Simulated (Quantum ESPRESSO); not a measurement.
# Nb (Im-3m) in Quantum ESPRESSO: further runs, part 3 of 4

Quantum ESPRESSO 7.5. The steps go on from the part before.

### Step 4. Phonon dispersion, PBE

Input file pw.in:

```
&CONTROL
  calculation = 'scf'
  prefix = 'pwscf'
  outdir = './tmp'
  pseudo_dir = './pseudo'
  tprnfor = .true.
  tstress = .true.
  disk_io = 'low'
/
&SYSTEM
  ibrav = 0
  nat = 1
  ntyp = 1
  ecutwfc = 45
  ecutrho = 360
  nbnd = 12
  occupations = 'smearing'
  smearing = 'mv'
  degauss = 0.01469973
/
&ELECTRONS
  conv_thr = 2d-10
  electron_maxstep = 120
  mixing_beta = 0.5
/
ATOMIC_SPECIES
Nb    92.9064 nb_pbe_v1.uspp.F.UPF
CELL_PARAMETERS angstrom
  -1.6639500000    1.6639500000    1.6639500000
   1.6639500000   -1.6639500000    1.6639500000
   1.6639500000    1.6639500000   -1.6639500000
ATOMIC_POSITIONS crystal
Nb     0.0000000000    0.0000000000    0.0000000000
K_POINTS automatic
12 12 12 0 0 0
```

Input file relax.in:

```
&CONTROL
  calculation = 'vc-relax'
  prefix = 'pwscf'
  outdir = './tmp'
  pseudo_dir = './pseudo'
  tprnfor = .true.
  tstress = .true.
  disk_io = 'low'
  nstep = 40
  forc_conv_thr = 0.0001
  etot_conv_thr = 1d-06
/
&SYSTEM
  ibrav = 0
  nat = 1
  ntyp = 1
  ecutwfc = 45
  ecutrho = 360
  nbnd = 12
  occupations = 'smearing'
  smearing = 'mv'
  degauss = 0.01469973
/
&ELECTRONS
  conv_thr = 2d-10
  electron_maxstep = 120
  mixing_beta = 0.5
/
&IONS
  ion_dynamics = 'bfgs'
/
&CELL
  cell_dynamics = 'bfgs'
  press = 0
  press_conv_thr = 0.2
/
ATOMIC_SPECIES
Nb    92.9064 nb_pbe_v1.uspp.F.UPF
CELL_PARAMETERS angstrom
  -1.6639500000    1.6639500000    1.6639500000
   1.6639500000   -1.6639500000    1.6639500000
   1.6639500000    1.6639500000   -1.6639500000
ATOMIC_POSITIONS crystal
Nb     0.0000000000    0.0000000000    0.0000000000
K_POINTS automatic
12 12 12 0 0 0
```

Input file scf2.in:

```
&CONTROL
  calculation = 'scf'
  prefix = 'pwscf'
  outdir = './tmp'
  pseudo_dir = './pseudo'
  tprnfor = .true.
  tstress = .true.
  disk_io = 'low'
/
&SYSTEM
  ibrav = 0
  nat = 1
  ntyp = 1
  ecutwfc = 45
  ecutrho = 360
  nbnd = 12
  occupations = 'smearing'
  smearing = 'mv'
  degauss = 0.01469973
/
&ELECTRONS
  conv_thr = 1d-13
  electron_maxstep = 120
  mixing_beta = 0.5
  startingpot = 'file'
  startingwfc = 'file'
/
ATOMIC_SPECIES
Nb    92.9064 nb_pbe_v1.uspp.F.UPF
CELL_PARAMETERS angstrom
  -1.6529101598    1.6529101598    1.6529101598
   1.6529101598   -1.6529101598    1.6529101598
   1.6529101598    1.6529101598   -1.6529101598
ATOMIC_POSITIONS crystal
Nb     0.0000000000    0.0000000000    0.0000000000
K_POINTS automatic
12 12 12 0 0 0
```

Input file ph.in:

```
phonon_bands of Nb
&INPUTPH
  prefix = 'pwscf'
  outdir = './tmp'
  tr2_ph = 1d-18
  fildyn = 'dyn'
  niter_ph = 90
  alpha_mix(1) = 0.4
  ldisp = .true.
  nq1 = 3
  nq2 = 3
  nq3 = 3
/
```

Input file q2r.in:

```
&INPUT
  fildyn = 'dyn'
  zasr = 'crystal'
  flfrc = 'fc'
/
```

Input file matdyn.in:

```
&INPUT
  asr = 'crystal'
  flfrc = 'fc'
  flfrq = 'freq'
  q_in_cryst_coord = .true.
  flvec = ' '
/
80
 0.0000000000  0.0000000000  0.0000000000
 0.0312500000 -0.0312500000  0.0312500000
 0.0625000000 -0.0625000000  0.0625000000
 0.0937500000 -0.0937500000  0.0937500000
 0.1250000000 -0.1250000000  0.1250000000
 0.1562500000 -0.1562500000  0.1562500000
 0.1875000000 -0.1875000000  0.1875000000
 0.2187500000 -0.2187500000  0.2187500000
 0.2500000000 -0.2500000000  0.2500000000
 0.2812500000 -0.2812500000  0.2812500000
 0.3125000000 -0.3125000000  0.3125000000
 0.3437500000 -0.3437500000  0.3437500000
 0.3750000000 -0.3750000000  0.3750000000
 0.4062500000 -0.4062500000  0.4062500000
 0.4375000000 -0.4375000000  0.4375000000
 0.4687500000 -0.4687500000  0.4687500000
 0.5000000000 -0.5000000000  0.5000000000
 0.4545454545 -0.4545454545  0.5000000000
 0.4090909091 -0.4090909091  0.5000000000
 0.3636363636 -0.3636363636  0.5000000000
 0.3181818182 -0.3181818182  0.5000000000
 0.2727272727 -0.2727272727  0.5000000000
 0.2272727273 -0.2272727273  0.5000000000
 0.1818181818 -0.1818181818  0.5000000000
 0.1363636364 -0.1363636364  0.5000000000
 0.0909090909 -0.0909090909  0.5000000000
 0.0454545455 -0.0454545455  0.5000000000
 0.0000000000  0.0000000000  0.5000000000
 0.0000000000  0.0000000000  0.4583333333
 0.0000000000  0.0000000000  0.4166666667
 0.0000000000  0.0000000000  0.3750000000
 0.0000000000  0.0000000000  0.3333333333
 0.0000000000  0.0000000000  0.2916666667
 0.0000000000  0.0000000000  0.2500000000
 0.0000000000  0.0000000000  0.2083333333
 0.0000000000  0.0000000000  0.1666666667
 0.0000000000  0.0000000000  0.1250000000
 0.0000000000  0.0000000000  0.0833333333
 0.0000000000  0.0000000000  0.0416666667
 0.0000000000  0.0000000000  0.0000000000
 0.0166666667  0.0166666667  0.0166666667
 0.0333333333  0.0333333333  0.0333333333
 0.0500000000  0.0500000000  0.0500000000
 0.0666666667  0.0666666667  0.0666666667
 0.0833333333  0.0833333333  0.0833333333
 0.1000000000  0.1000000000  0.1000000000
 0.1166666667  0.1166666667  0.1166666667
 0.1333333333  0.1333333333  0.1333333333
 0.1500000000  0.1500000000  0.1500000000
 0.1666666667  0.1666666667  0.1666666667
 0.1833333333  0.1833333333  0.1833333333
 0.2000000000  0.2000000000  0.2000000000
 0.2166666667  0.2166666667  0.2166666667
 0.2333333333  0.2333333333  0.2333333333
 0.2500000000  0.2500000000  0.2500000000
 0.2666666667  0.2000000000  0.2666666667
 0.2833333333  0.1500000000  0.2833333333
 0.3000000000  0.1000000000  0.3000000000
 0.3166666667  0.0500000000  0.3166666667
 0.3333333333  0.0000000000  0.3333333333
 0.3500000000 -0.0500000000  0.3500000000
 0.3666666667 -0.1000000000  0.3666666667
 0.3833333333 -0.1500000000  0.3833333333
 0.4000000000 -0.2000000000  0.4000000000
 0.4166666667 -0.2500000000  0.4166666667
 0.4333333333 -0.3000000000  0.4333333333
 0.4500000000 -0.3500000000  0.4500000000
 0.4666666667 -0.4000000000  0.4666666667
 0.4833333333 -0.4500000000  0.4833333333
 0.5000000000 -0.5000000000  0.5000000000
 0.2500000000  0.2500000000  0.2500000000
 0.2222222222  0.2222222222  0.2777777778
 0.1944444444  0.1944444444  0.3055555556
 0.1666666667  0.1666666667  0.3333333333
 0.1388888889  0.1388888889  0.3611111111
 0.1111111111  0.1111111111  0.3888888889
 0.0833333333  0.0833333333  0.4166666667
 0.0555555556  0.0555555556  0.4444444444
 0.0277777778  0.0277777778  0.4722222222
 0.0000000000  0.0000000000  0.5000000000
```

Input file matdyn_dos.in:

```
&INPUT
  asr = 'crystal'
  flfrc = 'fc'
  dos = .true.
  fldos = 'phdos'
  nk1 = 18
  nk2 = 18
  nk3 = 18
  deltaE = 0.5
  flvec = ' '
  flfrq = ' '
/
```

Input file matdyn_mesh.in:

```
&INPUT
  asr = 'crystal'
  flfrc = 'fc'
  flfrq = 'mesh'
  q_in_cryst_coord = .true.
  flvec = ' '
/
1000
 0.05000000  0.05000000  0.05000000
 0.05000000  0.05000000  0.15000000
 0.05000000  0.05000000  0.25000000
[... 997 further points of the even 10 x 10 x 10 mesh, shifted by half a step ...]
```

Potentials or basis: GBRV 1.5 PBE.

Launch:

```sh
$ OMP_NUM_THREADS=1 mpirun -n 4 pw.x -nk 4 -in pw.in > pw.out
$ OMP_NUM_THREADS=1 mpirun -n 4 pw.x -nk 4 -in relax.in > relax.out
$ OMP_NUM_THREADS=1 mpirun -n 4 pw.x -nk 4 -in scf2.in > scf2.out
$ OMP_NUM_THREADS=1 mpirun -n 4 ph.x -nk 4 -in ph.in > ph.out
$ OMP_NUM_THREADS=1 mpirun -n 1 q2r.x -in q2r.in > q2r.out
$ OMP_NUM_THREADS=1 mpirun -n 1 matdyn.x -in matdyn.in > matdyn.out
$ OMP_NUM_THREADS=1 mpirun -n 1 matdyn.x -in matdyn_dos.in > matdyn_dos.out
$ OMP_NUM_THREADS=1 mpirun -n 1 matdyn.x -in matdyn_mesh.in > matdyn_mesh.out
```

pw.out:

```text
This program is part of the open-source Quantum ESPRESSO suite
     for quantum simulation of materials; please cite
[... 6 lines left out ...]
     using ibrav=0 with symmetry is DISCOURAGED, use correct ibrav instead

     K-points division:     npool     =       4
     Subspace diagonalization in iterative solution of the eigenvalue problem:
     a serial algorithm will be used

     G-vector sticks info
     --------------------
     sticks:   dense  smooth     PW     G-vecs:    dense   smooth      PW
     Sum         801     399    159                14363     5089    1253

     Using Slab Decomposition

     bravais-lattice index     =            0
     lattice parameter (alat)  =       5.4463  a.u.
     unit-cell volume          =     124.3591 (a.u.)^3
     number of atoms/cell      =            1
     number of atomic types    =            1
     number of electrons       =        13.00
     number of Kohn-Sham states=           12
     kinetic-energy cutoff     =      45.0000  Ry
     charge density cutoff     =     360.0000  Ry
     scf convergence threshold =      2.0E-10
     mixing beta               =       0.5000
     number of iterations used =            8  plain     mixing
     Exchange-correlation= SLA  PW   PBE  PBE
                           (   1   4   3   4   0   0   0)

     celldm(1)=   5.446278  celldm(2)=   0.000000  celldm(3)=   0.000000
     celldm(4)=   0.000000  celldm(5)=   0.000000  celldm(6)=   0.000000

     crystal axes: (cart. coord. in units of alat)
               a(1) = (  -0.577350   0.577350   0.577350 )
               a(2) = (   0.577350  -0.577350   0.577350 )
               a(3) = (   0.577350   0.577350  -0.577350 )

     reciprocal axes: (cart. coord. in units 2 pi/alat)
               b(1) = ( -0.000000  0.866025  0.866025 )
               b(2) = (  0.866025 -0.000000  0.866025 )
               b(3) = (  0.866025  0.866025  0.000000 )

     PseudoPot. # 1 for Nb read from file:
     nb_pbe_v1.uspp.F.UPF
     Pseudo is Ultrasoft + core correction, Zval = 13.0
     Generated by new atomic code, or converted to UPF format
     Using radial grid of  887 points,  6 beta functions with:
                l(1) =   0
                l(2) =   0
                l(3) =   1
                l(4) =   1
                l(5) =   2
                l(6) =   2
     Q(r) pseudized with  6 coefficients,  rinner =    1.000   1.000   1.000
                                                       1.000   1.000

     atomic species   valence    mass     pseudopotential
     Nb               13.00    92.90640     Nb( 1.00)

     48 Sym. Ops., with inversion, found

   Cartesian axes

     site n.     atom                  positions (alat units)
         1        Nb     tau(   1) = (   0.0000000   0.0000000   0.0000000  )

     number of k points=    72  Marzari-Vanderbilt smearing, width (Ry)=  0.0147
                       cart. coord. in units 2pi/alat
        k(    1) = (   0.0000000   0.0000000   0.0000000), wk =   0.0011574
        k(    2) = (   0.0721688   0.0721688   0.0000000), wk =   0.0138889
        k(    3) = (   0.1443376   0.1443376   0.0000000), wk =   0.0138889
        k(    4) = (   0.2165064   0.2165064   0.0000000), wk =   0.0138889
        k(    5) = (   0.2886751   0.2886751   0.0000000), wk =   0.0138889
        k(    6) = (   0.3608439   0.3608439   0.0000000), wk =   0.0138889
[... 64 lines left out ...]
        k(   71) = (  -0.8660254  -0.0721688  -0.0721688), wk =   0.0138889
        k(   72) = (  -0.8660254  -0.8660254  -0.8660254), wk =   0.0011574

     Dense  grid:    14363 G-vectors     FFT dimensions: (  36,  36,  36)

     Smooth grid:     5089 G-vectors     FFT dimensions: (  24,  24,  24)

     Initial potential from superposition of free atoms

     starting charge      12.9973, renormalised to      13.0000
     Starting wfcs are   13 randomized atomic wfcs

     Self-consistent Calculation

     iteration #  1     ecut=    45.00 Ry     beta= 0.50
     Davidson diagonalization with overlap
     ethr =  1.00E-02,  avg # of iterations =  4.1

     Threshold (ethr) on eigenvalues was too large:
     Diagonalizing with lowered threshold

     Davidson diagonalization with overlap
     ethr =  7.08E-04,  avg # of iterations =  1.2

     total energy              =    -117.92077885 Ry
     estimated scf accuracy    <       0.09304741 Ry

     iteration #  2     ecut=    45.00 Ry     beta= 0.50
     Davidson diagonalization with overlap
     ethr =  7.16E-04,  avg # of iterations =  2.0

     total energy              =    -117.93259189 Ry
     estimated scf accuracy    <       0.00406929 Ry

     iteration #  3     ecut=    45.00 Ry     beta= 0.50
     Davidson diagonalization with overlap
     ethr =  3.13E-05,  avg # of iterations =  2.6

     total energy              =    -117.93301570 Ry
     estimated scf accuracy    <       0.00045047 Ry

     iteration #  4     ecut=    45.00 Ry     beta= 0.50
     Davidson diagonalization with overlap
     ethr =  3.47E-06,  avg # of iterations =  2.3

     total energy              =    -117.93303585 Ry
     estimated scf accuracy    <       0.00001074 Ry

     iteration #  5     ecut=    45.00 Ry     beta= 0.50
     Davidson diagonalization with overlap
     ethr =  8.26E-08,  avg # of iterations =  2.3

     total energy              =    -117.93303975 Ry
     estimated scf accuracy    <       0.00000230 Ry

     iteration #  6     ecut=    45.00 Ry     beta= 0.50
     Davidson diagonalization with overlap
     ethr =  1.77E-08,  avg # of iterations =  1.9

     total energy              =    -117.93304010 Ry
     estimated scf accuracy    <          8.7E-09 Ry

     iteration #  7     ecut=    45.00 Ry     beta= 0.50
     Davidson diagonalization with overlap
     ethr =  6.71E-11,  avg # of iterations =  3.0

     total energy              =    -117.93304010 Ry
     estimated scf accuracy    <          2.5E-09 Ry

     iteration #  8     ecut=    45.00 Ry     beta= 0.50
     Davidson diagonalization with overlap
     ethr =  1.93E-11,  avg # of iterations =  2.0

     End of self-consistent calculation

          k = 0.0000 0.0000 0.0000 (   627 PWs)   bands (ev):

   -36.8979 -12.2546 -12.2546 -12.2546  11.6256  17.8667  17.8667  17.8667
    20.6990  20.6990  31.6176  31.6176

          k = 0.0722 0.0722 0.0000 (   631 PWs)   bands (ev):

   -36.8831 -12.3454 -12.2824 -12.2553  11.9018  17.6988  17.8219  18.1322
    20.4568  20.7012  31.8341  32.0962

          k = 0.1443 0.1443 0.0000 (   637 PWs)   bands (ev):

   -36.8427 -12.5880 -12.3574 -12.2573  12.6447  17.2760  17.6124  18.9059
    20.1361  20.7344  32.1650  33.3108

          k = 0.2165 0.2165 0.0000 (   631 PWs)   bands (ev):

   -36.7869 -12.9084 -12.4582 -12.2600  13.5343  16.7651  17.3994  20.1144
    20.1966  20.8475  31.7048  33.1612

          k = 0.2887 0.2887 0.0000 (   640 PWs)   bands (ev):

   -36.7304 -13.2176 -12.5572 -12.2628  13.9850  16.3118  17.8684  20.5049
    21.0516  21.6022  30.4928  31.5653

          k = 0.3608 0.3608 0.0000 (   642 PWs)   bands (ev):

   -36.6887 -13.4374 -12.6286 -12.2649  13.9428  16.0086  18.9819  20.7354
    21.2767  23.0271  29.4330  29.9300

          k =-0.4330-0.4330 0.0000 (   630 PWs)   bands (ev):

   -36.6734 -13.5164 -12.6544 -12.2657  13.8727  15.9027  19.6718  20.7185
    21.3804  23.6852  29.0251  29.2269

          k = 0.1443 0.0722 0.0722 (   635 PWs)   bands (ev):

   -36.8555 -12.5121 -12.3130 -12.2773  12.4169  17.4791  17.5775  18.6988
    20.1139  20.7835  32.2337  32.8740

          k = 0.2165 0.1443 0.0722 (   630 PWs)   bands (ev):

   -36.8074 -12.7824 -12.4036 -12.2881  13.2816  17.0209  17.2636  19.7390
    19.9369  20.9483  32.4061  33.3662
[... 286 lines left out ...]
          k = 0.0000-0.0722 0.6495 (   642 PWs)   bands (ev):

   -36.5674 -13.1739 -12.9792 -12.9247  14.6435  14.8856  19.9765  20.2016
    22.3753  24.4174  29.6571  30.2129

          k =-0.8660-0.1443-0.1443 (   642 PWs)   bands (ev):

   -36.5555 -13.2227 -13.0082 -12.9164  14.4935  14.7552  19.9882  20.3282
    23.1184  26.0224  27.7215  29.3105

          k =-0.7939-0.0722-0.1443 (   645 PWs)   bands (ev):

   -36.5463 -13.1716 -13.0871 -12.9398  14.3984  14.5180  20.0776  21.5376
    22.5883  26.0604  28.1757  28.3543

          k = 0.0000 0.0000 0.7217 (   650 PWs)   bands (ev):

   -36.5374 -13.1234 -13.0614 -13.0614  14.2031  14.3471  21.4684  21.4684
    22.4509  25.0944  28.4556  28.4556

          k =-0.8660-0.0722-0.0722 (   646 PWs)   bands (ev):

   -36.5264 -13.1485 -13.0911 -13.0668  14.0705  14.1197  21.8224  21.9777
    22.9898  26.3095  26.9369  27.4895

          k =-0.8660-0.8660-0.8660 (   682 PWs)   bands (ev):

   -36.5158 -13.1213 -13.1213 -13.1213  13.9027  13.9027  22.9433  22.9433
    22.9433  26.3719  26.3719  26.3719

     the Fermi energy is    17.4575 ev

!    total energy              =    -117.93304010 Ry
     estimated scf accuracy    <          6.8E-11 Ry
     smearing contrib. (-TS)   =       0.00070412 Ry
     internal energy E=F+TS    =    -117.93374422 Ry

     The total energy is F=E-TS. E is the sum of the following terms:
     one-electron contribution =     -16.92264869 Ry
     hartree contribution      =      15.20522742 Ry
     xc contribution           =     -18.41888320 Ry
     ewald contribution        =     -97.79743974 Ry

     convergence has been achieved in   8 iterations

     Forces acting on atoms (cartesian axes, Ry/au):

     atom    1 type  1   force =     0.00000000    0.00000000    0.00000000

     Total force =     0.000000     Total SCF correction =     0.000000

     Computing stress (Cartesian axis) and pressure

          total   stress  (Ry/bohr**3)                   (kbar)     P=      -34.00
  -0.00023112   0.00000000   0.00000000          -34.00        0.00        0.00
   0.00000000  -0.00023112   0.00000000            0.00      -34.00        0.00
   0.00000000   0.00000000  -0.00023112            0.00        0.00      -34.00

=------------------------------------------------------------------------------=
   JOB DONE.
=------------------------------------------------------------------------------=
```

It took 5.6 min on 4 MPI ranks of Arm Neoverse V2, shared host; peak memory 0.36 GiB.

Results:

| Quantity | Value |
| --- | --- |
| Free energy | -1604.5640 eV |
| Relaxed volume | 18.06 Å³/atom |
| Relaxed cell | a = 2.863 Å, b = 2.863 Å, c = 2.863 Å, α = 109.47°, β = 109.47°, γ = 109.47° |
| Space group after relaxing (to 0.05 Å) | Im-3m (No. 229) |
| Pressure after relaxing | 0.0 GPa |
| Band gap on the k mesh | none (metal or under the smearing width) |
| Highest phonon frequency | 199 cm⁻¹ |
| Zero-point energy | 0.026 eV/atom |

Step by step:
| step | energy change (eV) | largest force (eV/Å) | pressure (GPa) | volume (Å³) |
| --- | --- | --- | --- | --- |
| 1 | 0.0000 | 0.0000 | -3.40 | 18.43 |
| 2 | -0.0039 | 0.0000 | -0.46 | 18.11 |
| 3 | -0.0039 | 0.0000 | 0.02 | 18.06 |
| 4 | -0.0039 | 0.0000 | 0.00 | 18.06 |

Final structure:
```
CELL_PARAMETERS angstrom
-1.65291 1.65291 1.65291
1.65291 -1.65291 1.65291
1.65291 1.65291 -1.65291
ATOMIC_POSITIONS crystal
Nb 0.00000 0.00000 0.00000
```

Phonon frequencies in cm⁻¹ (negative: imaginary):
```
               q point  frequencies
 (0.000, 0.000, 0.000)        0 0 0
(0.219, -0.219, 0.219)  128 128 145
(0.438, -0.438, 0.438)  194 194 196
(0.273, -0.273, 0.500)  164 174 198
 (0.000, 0.000, 0.458)  123 125 178
 (0.000, 0.000, 0.167)     70 78 81
 (0.050, 0.050, 0.050)     56 58 58
 (0.167, 0.167, 0.167)  126 126 141
 (0.283, 0.150, 0.283)  118 143 143
(0.400, -0.200, 0.400)  148 189 189
 (0.250, 0.250, 0.250)  133 133 133
 (0.056, 0.056, 0.444)  123 126 177
```

Phonon frequencies at the corners of the path (cm⁻¹, interpolated; i marks imaginary ones):
| point | frequencies |
| --- | --- |
| Γ | 0 0 0 |
| H | 198 198 198 |
| N | 124 125 180 |
| P | 133 133 133 |

Phonon states per cell in windows of 10 cm⁻¹ (negative: imaginary):
```
from (cm⁻¹)  total
          0   0.00
         10   0.00
         20   0.00
         30   0.01
         40   0.01
         50   0.02
         60   0.02
         70   0.04
         80   0.05
         90   0.08
        100   0.12
        110   0.42
        120   0.44
        130   0.34
        140   0.29
        150   0.28
        160   0.27
        170   0.27
        180   0.21
        190   0.14
```

Harmonic thermodynamics per atom at this volume (zero-point energy 26.2 meV, Debye temperature from the second moment 268 K):
```tsv
T (K)	free energy (meV)	entropy (k_B)	heat capacity Cv (k_B)
50	25.8	0.35	0.95
100	21.9	1.45	2.15
200	1.4	3.18	2.75
298.15	-30.5	4.31	2.88
500	-119.7	5.82	2.96
800	-289.6	7.22	2.98
```

Caveat: the q mesh is small, so phonon branches between its points and thermal values are rough.

(Part 3 of 4 ends here.)
